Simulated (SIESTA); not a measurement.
HgS under changes of volume

One of the cells (23.549 Å³/atom); the others are scaled copies at fixed shape and fractional positions:

```xyz
6
Lattice="4.1450 0.0000 0.0000 -2.0725 3.5897 0.0000 0.0000 0.0000 9.4960" Properties=species:S:1:pos:R:3 pbc="T T T"
Hg    0.5807    1.0058    0.0000
Hg   -1.4918    2.5838    3.1653
Hg    2.9836    0.0000    6.3307
S     1.0593    1.8347    4.7480
S    -1.0132    1.7550    7.9133
S     2.0265    0.0000    1.5827
```

Measurements of this composition are mostly on another form, of space group No. 152.

```yaml
Program: SIESTA 5.4.2
Functional: PBEsol
Potentials_or_basis: PseudoDojo 0.4 standard (PBEsol files)
Basis: DZP (energy shift 0.003 Ry; two zetas on semicore shells)
Grid_cutoff: 800 Ry
Energy_shift: 0.003 Ry
k_mesh: 6 × 6 × 2
Occupations: fermi-dirac, width 0.05 eV
Spin: no spin polarisation
```

| volume (Å³/atom) | energy over the lowest point (meV/atom) | pressure (GPa) | gap on the mesh (eV) | largest force (eV/Å) |
| --- | --- | --- | --- | --- |
| 22.136 | ? | ? | ? | ? |
| 22.607 | 11.69 | 3.7 | 1.53 | 1.190 |
| 23.078 | 3.40 | 2.0 | 1.46 | 0.976 |
| 23.549 | 0.00 | 0.4 | 1.40 | 0.780 |
| 24.020 | 0.93 | -1.0 | 1.34 | 0.596 |
| 24.491 | 5.67 | -2.2 | 1.28 | 0.425 |
| 24.962 | 13.88 | -3.3 | 1.23 | 0.266 |

What does the run at 22.136 Å³/atom give?

Energy over the lowest point 25.43 meV/atom; pressure 5.7 GPa; gap on the mesh 1.60 eV; largest force 1.421 eV/Å.

Worked out: A Birch-Murnaghan fit of order 3 (a polynomial in V^(-2/3)) to the other rows has its minimum at 23.68 Å³/atom with B0 = V·E''(V) = 72 GPa and B' = 4.9 at fixed shape and positions, which overstates the stiffness. It gives 25.45 meV/atom at 22.136 Å³/atom, against the run's 25.43, and -dE/dV = 5.7 GPa, against 5.7. A straight line through the other rows of the gap, of slope -3.03 eV per unit of ln V, extrapolates to 1.59 eV, against the run's 1.60.

Energies are extrapolated to zero smearing.

Caveats: short orbitals over semicore shells can move pressures by several GPa; the valence orbitals were made in a potential fitted to the semicore shell under them, which widens gaps by tenths of an eV or more; spin-orbit coupling is left out, which moves the levels of the heavy elements; the basis of atomic orbitals isn't converged, which shifts pressures, moduli and gaps; forces of over 1 eV/Å show positions far from the minimum, so gaps and moduli don't describe the material at rest (some runs).

Run times: 7 timed runs behind this (PBEsol single point; inputs of 6 atoms) took 38 to 44 s of wall time each (median 41 s), on one thread of Arm Neoverse V2. Launch command of the longest: `siesta < HgS.fdf > HgS.out 2>&1`. The hosts were shared with other jobs.
